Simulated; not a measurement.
# NbC (Niobocarbide) (Fm-3m): convergence with k mesh

Aim: find how far k mesh must go before the results for NbC (Niobocarbide) settle, at PBE. This setting moves, with any that are tied to it; all else stays.

Program: an electronic-structure code. These are calculated values, not measurements. Logs are shortened: lines on timing, memory, paths and dates and some standing lists are left out, and cuts for length are marked.

## Step 1: Starting point

The structure is cubic, space group Fm-3m (No. 225). The conventional cell has a = 4.469 Å, b = 4.469 Å, c = 4.469 Å, α = 90.00°, β = 90.00°, γ = 90.00°. Nb (site symmetry m-3m) has 6 C at 2.23 Å as nearest neighbours. C (site symmetry m-3m) is surrounded by 6 Nb at 2.23 Å.

## Step 2: With k mesh 3 × 3 × 3

The input, input.yaml:

```yaml
crystal:
  lattice:
    - [0.0, 2.23455, 2.23455]
    - [2.23455, 0.0, 2.23455]
    - [2.23455, 2.23455, 0.0]
  atoms:
    - { symbol: Nb, position: [0.0, 0.0, 0.0] }
    - { symbol: C, position: [0.5, 0.5, 0.5] }
hamiltonian:
  xc: pbe
  pseudopotentials: { kind: paw }
kpoints:
  mp_grid: { grid: [3, 3, 3] }
scf:
  occupations: { method: fermi_dirac, width: 0.1 }
output:
  forces: true
  stress: true
  eigenvalues: true
```

Potentials or basis: built-in PAW.

The run is started by

```sh
> dft run input.yaml --threads 2 --pin off --max-ram 5632MiB --backend cpu --events-out ev --progress --plain --runs-dir out
```

Standard output:

```text
Warning: RAYON_NUM_THREADS=2 ignored (pool sized by the plan → 2); use --threads N
Engine: dft, aarch64-unknown-linux-gnu
Pseudopotentials: kind: paw
Pseudopotential: Nb, paw, valence charge 13, recommended cutoff 420 eV (normal), Nb.paw
Pseudopotential: C, paw, valence charge 4, recommended cutoff 420 eV (normal), C.paw
Functional definition: PBE
  parameter kappa = 0.804
  parameter beta = 0.06672455060314922
  exchange = pbe_x(kappa = kappa, mu = beta*pi^2/3)
  correlation = pbe_c(beta = beta)
Crystal: 2 atoms, lattice volume = 22.315 Å³
Basis set: ecut = 420 eV, 411 PW (Γ), exchange–correlation on 48×48×48 points (8 copies of the dense FFT grid, shifted against one another)
Bands: 13, of which v1, the nominal top of the filled ones, is band 9 counted from 1 (8 counted from 0)
Symmetry: 48 space group operations
Space group: Fm-3m (ITA 225), of the structure as read, at distance tolerance 2.8e-5 Å
k-points: 4 of 27
Non-local potential: Nb, projectors of the file, l = 0: 3, l = 1: 2, l = 2: 2, l = 3: 1
Non-local potential: C, projectors of the file, l = 0: 2, l = 1: 2, l = 2: 1
PAW form: soft (Blöchl's): semilocal exchange-correlation on the pseudo side does not see the compensation charge
PAW one-centre angular grid: Nb, 590 points (default); XC on 64 Gauss nodes
PAW one-centre angular grid: C, 110 points (default); XC on 64 Gauss nodes
Initial density: superposition of atomic densities (neutral atoms: chi_scale 0, normalization atom), corrected by the library's trained network
Initial wavefunctions: pseudopotential atomic-orbital guess
Functional: x = pbe(κ = 0.804, μ = 0.2195149727645171), c = pbe(β = 0.06672455060314922)
SCF iter   1: F=—  HF=-4803.916394 eV  |F-HF|=—  |Δ(HF+E_count)|=         —  Δρ=1.86e-2  dr2=1.03e-1  ethr=1.77e-3  ⟨swp⟩=5.2  Hψ=601  notcnv=0  defer=2
automatic band count: the SCF goes on with 17 bands, as 13 were too few: the levels above may hold too much charge
preconditioner: auto → none  [insulator: Δε(μ)=0.340 eV  Ē_g=14.027 eV  σ=0.100 eV  W_gap=0.67  n_scr=8 (ndim 8)  ℏωp=23.6 eV  f_vac=0.000  D(μ)=1.73/eV (n_scr^D=14)  ε∞_Penn≈3.8]
SCF iter   2: F=—  HF=-4803.896874 eV  |F-HF|=—  |Δ(HF+E_count)|=   1.95e-2  Δρ=8.77e-3  dr2=2.34e-2  ethr=6.08e-4  ⟨swp⟩=1.2  Hψ=101  notcnv=0  defer=4
SCF iter   3: F=—  HF=-4803.891515 eV  |F-HF|=—  |Δ(HF+E_count)|=   5.36e-3  Δρ=5.55e-4  dr2=2.58e-5  ethr=1.38e-4  ⟨swp⟩=1.2  Hψ=67  notcnv=0  defer=4
SCF iter   4: F=—  HF=-4803.891497 eV  |F-HF|=—  |Δ(HF+E_count)|=   1.88e-5  Δρ=1.57e-4  dr2=6.73e-6  ethr=1.52e-7  ⟨swp⟩=2.8  Hψ=105  notcnv=0  defer=4
SCF iter   5: F=—  HF=-4803.891495 eV  |F-HF|=—  |Δ(HF+E_count)|=   1.19e-6  Δρ=2.97e-5  dr2=1.23e-7  ethr=3.96e-8  ⟨swp⟩=2.0  Hψ=90  notcnv=0  defer=4
SCF iter   6: F=-4803.891495 eV  HF=-4803.891495 eV  |F-HF|=5.73e-9  |Δ(HF+E_count)|=   3.80e-8  Δρ=4.90e-6  dr2=7.01e-9  ethr=5.88e-10  ⟨swp⟩=7.2  Hψ=288  notcnv=0
SCF 1 converged in 6 iterations: F = -4803.891495 eV  dr2 = 7.01e-9
SCF converged after 6 iterations
Free energy (F): -4803.891495 eV
Harris-Foulkes:  -4803.891495 eV  (|F-HF|=5.73e-9)
Internal energy: -4803.835007 eV  (E = F + TS)
E sigma→0 (E₀):  -4803.863251 eV
Entropy (-TS):   -0.056489 eV (-28.244 meV/atom)
Fermi energy:    19.388533 eV
--- Per-component energies (eV) ---
  E_band       = -32.341549
  E_kinetic    = 485.923287
  E_local      = -700.634465  (includes V_loc(G=0)·N_el)
  E_nonlocal   = 143.554714
  E_hartree    = 213.131765
  E_xc         = -225.359077
  E_vxc        = -274.897241  (∫ρ·V_xc dr)
  E_paw        = -3171.401585  (= ΣΔE_a)
  E_vpaw       = -112.550698  (= ΣTr[D̂ρ^β])
  E_aug_tail   = 0.000013  (compensation charges beyond the density's cutoff)
  E_ewald      = -1549.049658
  E_smearing   = -0.056489  (= −TS)
  E_closure    = -0.000000  (closes the sum)
  Σ components = -4803.891495   (vs F -4803.891495, Δ=0.00e0)
--- Forces (eV/Å), atoms counted from 1 ---
  atom   1  Nb    -0.00000000     0.00000000    -0.00000000
  atom   2  C      0.00000000    -0.00000000    -0.00000000
  max |Σ_I F_I| component: 5.92e-31 eV/Å
--- Stress (GPa, compression-positive) ---
        7.477401       0.000000       0.000000
       -0.000000       7.477401       0.000000
        0.000000       0.000000       7.477401
  P = ⅓ Tr σ = 7.4774 GPa (74.774 kbar)
--- Band table (eV) ---
  k-point 0: bands = ["-37.0175", "-12.7327", "-12.7327", "-12.7327", "5.4687", "17.4472", "17.4472", "17.4472", "18.7480", "18.7480", "18.7480", "19.1179", "19.1179", "26.5241", "28.7223", "40.9860", "40.9860"]
  k-point 1: bands = ["-36.9376", "-13.3695", "-12.7944", "-12.7944", "7.7904", "12.9203", "14.3250", "14.3250", "19.8268", "19.8268", "20.7050", "25.8876", "25.8876", "27.1216", "32.4859", "33.6679", "33.6679"]
  k-point 2: bands = ["-36.9110", "-13.2993", "-12.9476", "-12.9476", "7.0788", "13.6373", "15.1414", "17.0420", "17.0420", "20.2826", "22.1713", "22.1713", "25.2696", "30.4339", "32.2680", "34.6594", "35.1926"]
  k-point 3: bands = ["-36.8840", "-13.2869", "-13.2563", "-12.9031", "7.9487", "13.0337", "14.4994", "14.7363", "19.5255", "20.7127", "22.2068", "24.1975", "25.9643", "30.2250", "30.7016", "32.5998", "36.5208"]
```

Run time: 0.34 s. Hardware: 2 threads of Arm Neoverse V1, shared host; peak memory 0.25 GiB.

Results:

* Free energy: -4803.8915 eV
* Pressure: 7.5 GPa
* Band gap on the k mesh: none (metal or under the smearing width)

## Step 3: With k mesh 4 × 4 × 4

Changes to input.yaml since step 2:

```diff
@@ -12,3 +12,3 @@
 kpoints:
-  mp_grid: { grid: [3, 3, 3] }
+  mp_grid: { grid: [4, 4, 4] }
 scf:
```

Potentials or basis: built-in PAW.

The run is started by

```sh
> dft run input.yaml --threads 2 --pin off --max-ram 5632MiB --backend cpu --events-out ev --progress --plain --runs-dir out
```

It took 0.39 s on 2 threads of Arm Neoverse V1, shared host; peak memory 0.25 GiB.

Results:

* Free energy: -4804.1682 eV
* Pressure: 4.8 GPa
* Band gap on the k mesh: none (metal or under the smearing width)

## Step 4: With k mesh 5 × 5 × 5

Changes to input.yaml since step 3:

```diff
@@ -12,3 +12,3 @@
 kpoints:
-  mp_grid: { grid: [4, 4, 4] }
+  mp_grid: { grid: [5, 5, 5] }
 scf:
```

The run is started by

```sh
> dft run input.yaml --threads 2 --pin off --max-ram 5632MiB --backend cpu --events-out ev --progress --plain --runs-dir out
```

Run time: 0.4 s. Hardware: 2 threads of Arm Neoverse V1, shared host; peak memory 0.26 GiB.

Results:

```
Free energy            : -4804.3427 eV
Pressure               : 3.2 GPa
Band gap on the k mesh : none (metal or under the smearing width)
```

## Step 5: With k mesh 6 × 6 × 6

Changes to input.yaml since step 4:

```diff
@@ -12,3 +12,3 @@
 kpoints:
-  mp_grid: { grid: [5, 5, 5] }
+  mp_grid: { grid: [6, 6, 6] }
 scf:
```

The run is started by

```sh
> dft run input.yaml --threads 2 --pin off --max-ram 5632MiB --backend cpu --events-out ev --progress --plain --runs-dir out
```

Wall time 0.47 s (2 threads of Arm Neoverse V1, shared host); peak memory 0.26 GiB.

What came out:

```
Free energy            : -4804.3462 eV
Pressure               : 3.0 GPa
Band gap on the k mesh : none (metal or under the smearing width)
```

## Step 6: With k mesh 7 × 7 × 7

Changes to input.yaml since step 5:

```diff
@@ -12,3 +12,3 @@
 kpoints:
-  mp_grid: { grid: [6, 6, 6] }
+  mp_grid: { grid: [7, 7, 7] }
 scf:
```

Potentials or basis: built-in PAW.

The run is started by

```sh
> dft run input.yaml --threads 2 --pin off --max-ram 5632MiB --backend cpu --events-out ev --progress --plain --runs-dir out
```

Wall time 0.51 s (2 threads of Arm Neoverse V1, shared host); peak memory 0.26 GiB.

It converged, with:

- Free energy: -4804.3236 eV
- Pressure: 3.3 GPa
- Band gap on the k mesh: none (metal or under the smearing width)

## Step 7: With k mesh 9 × 9 × 9

Changes to input.yaml since step 6:

```diff
@@ -12,3 +12,3 @@
 kpoints:
-  mp_grid: { grid: [7, 7, 7] }
+  mp_grid: { grid: [9, 9, 9] }
 scf:
```

The run is started by

```sh
> dft run input.yaml --threads 2 --pin off --max-ram 5632MiB --backend cpu --events-out ev --progress --plain --runs-dir out
```

Wall time 0.66 s (2 threads of Arm Neoverse V1, shared host); peak memory 0.27 GiB.

It converged, with:

```
Free energy            : -4804.3214 eV
Pressure               : 3.4 GPa
Band gap on the k mesh : none (metal or under the smearing width)
```

## Step 8: With k mesh 12 × 12 × 12

Changes to input.yaml since step 7:

```diff
@@ -12,3 +12,3 @@
 kpoints:
-  mp_grid: { grid: [9, 9, 9] }
+  mp_grid: { grid: [12, 12, 12] }
 scf:
```

The run is started by

```sh
> dft run input.yaml --threads 2 --pin off --max-ram 5632MiB --backend cpu --events-out ev --progress --plain --runs-dir out
```

Run time: 1.1 s. Hardware: 2 threads of Arm Neoverse V1, shared host; peak memory 0.28 GiB.

It converged, with:

| Quantity | Value |
| --- | --- |
| Free energy | -4804.3226 eV |
| Pressure | 3.4 GPa |
| Band gap on the k mesh | none (metal or under the smearing width) |

## Step 9: With k mesh 14 × 14 × 14

Changes to input.yaml since step 8:

```diff
@@ -12,3 +12,3 @@
 kpoints:
-  mp_grid: { grid: [12, 12, 12] }
+  mp_grid: { grid: [14, 14, 14] }
 scf:
```

Potentials or basis: built-in PAW.

The run is started by

```sh
> dft run input.yaml --threads 2 --pin off --max-ram 5632MiB --backend cpu --events-out ev --progress --plain --runs-dir out
```

It took 1.4 s on 2 threads of Arm Neoverse V1, shared host; peak memory 0.3 GiB.

The run converged. Its results:

| Item | Value |
| --- | --- |
| Free energy | -4804.3255 eV |
| Pressure | 3.4 GPa |
| Band gap on the k mesh | none (metal or under the smearing width) |

## Step 10: With k mesh 17 × 17 × 17

Changes to input.yaml since step 9:

```diff
@@ -12,3 +12,3 @@
 kpoints:
-  mp_grid: { grid: [14, 14, 14] }
+  mp_grid: { grid: [17, 17, 17] }
 scf:
```

The run is started by

```sh
> dft run input.yaml --threads 2 --pin off --max-ram 5632MiB --backend cpu --events-out ev --progress --plain --runs-dir out
```

Wall time 2.1 s (2 threads of Arm Neoverse V1, shared host); peak memory 0.33 GiB.

It converged, with:

| Quantity | Value |
| --- | --- |
| Free energy | -4804.3256 eV |
| Pressure | 3.4 GPa |
| Band gap on the k mesh | none (metal or under the smearing width) |

## Step 11: Result

| k mesh | energy less the tightest run, at zero smearing (meV/atom) | pressure (GPa) | SCF cycles | CPU time (s) | peak memory (GiB) |
| --- | --- | --- | --- | --- | --- |
| 3 × 3 × 3 | 225.32 | 7.48 | 6 | 0.54 | 0.25 |
| 4 × 4 × 4 | 84.24 | 4.84 | 6 | 0.64 | 0.25 |
| 5 × 5 × 5 | -8.09 | 3.24 | 6 | 0.66 | 0.26 |
| 6 × 6 × 6 | -10.47 | 3.02 | 6 | 0.79 | 0.26 |
| 7 × 7 × 7 | 0.95 | 3.32 | 6 | 0.87 | 0.26 |
| 9 × 9 × 9 | 4.25 | 3.43 | 6 | 1.2 | 0.27 |
| 12 × 12 × 12 | 2.91 | 3.43 | 6 | 2 | 0.28 |
| 14 × 14 × 14 | 0.03 | 3.37 | 6 | 2.7 | 0.3 |
| 17 × 17 × 17 | 0.00 | 3.37 | 6 | 4 | 0.33 |

Against the tightest run, the energy stays within 1 meV/atom from 14 × 14 × 14 on; the pressure stays within 0.1 GPa from 7 × 7 × 7 on. Meshes of other sizes hit other points, so gaps and Fermi surfaces needn't settle smoothly. The tightest run that finished is the yardstick and may itself not be fully converged.
